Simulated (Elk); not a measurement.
**Sn: equation of state with LDA**

Crystal: Sn.

```
Sn
1.0
     0.00000    3.23334    3.23334
     3.23334    0.00000    3.23334
     3.23334    3.23334    0.00000
Sn
2
Direct
  0.75000 0.75000 0.75000
  0.50000 0.50000 0.50000
```

This isn't the form of Sn at room conditions, which is tetragonal (white tin).

```
Program             : Elk 11.2.3 (patched build)
Task                : equation of state
Functional          : LDA
Potentials or basis : APW+lo converged
rgkmax              : 10
k mesh              : 7 × 7 × 7
Occupations         : fermi-dirac, width 0.05 eV
Spin                : no spin polarisation
```

```yaml
Equilibrium_volume: 33.94 Å³/atom
Bulk_modulus: 44 GPa
Pressure_derivative_of_the_bulk_modulus: 5.2
```

Energy against volume, from the lowest point:
```
volume (Å³/atom)  energy (meV/atom)
          31.775              21.80
          32.451               9.83
          33.127               2.72
          33.803               0.00
          34.479               1.05
          35.155               5.59
          35.831              13.01
```

All runs of the series together: 3.1 min on 2 threads of AMD EPYC 9R45 96-Core Processor (Zen 5), on a shared host.
